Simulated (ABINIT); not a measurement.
Crystal: SnS.

```
Sn S
1.0
     0.00000    2.90000    2.90000
     2.90000    0.00000    2.90000
     2.90000    2.90000    0.00000
Sn S
1 1
Direct
  0.50000 0.50000 0.50000
  0.00000 0.00000 0.00000
```

Measurements of this composition are mostly on another form, of space group No. 62.

Program: ABINIT 10.8.3 (patched build). Alike in all runs: task band structure; no spin polarisation; cell as given; k mesh 8 × 8 × 8; smearing fermi-dirac 0.05 eV.

**Question.** Order these runs on this cell by their pressure, lowest first.
A. level r2SCAN; potentials or basis JTH PAW PBE v2.0; cutoff (eV) 707; fine-grid cutoff 1306.15 eV
B. level LDA; potentials or basis JTH PAW LDA v2.0; cutoff (eV) 599; fine-grid cutoff 1197.3 eV
C. level PBEsol; potentials or basis JTH PAW PBE v2.0; cutoff (eV) 599; fine-grid cutoff 1197.3 eV

**Answer.** B (-3.3 GPa), C (-1.8 GPa), A (0.0 GPa).

Caveats: the PAW data sets were made with another functional, which shifts forces and pressure a little (some runs).

Wall time of the runs with 2 atoms in the input: LDA band structure, 1.8 min; PBEsol band structure, 1.9 min; r2SCAN band structure, 6.7 min. They ran on one thread of Arm Neoverse V1. Launch command: `abinit run.abi > log 2>&1`. This isn't a like-for-like benchmark. The hosts were shared, so the times are rough.
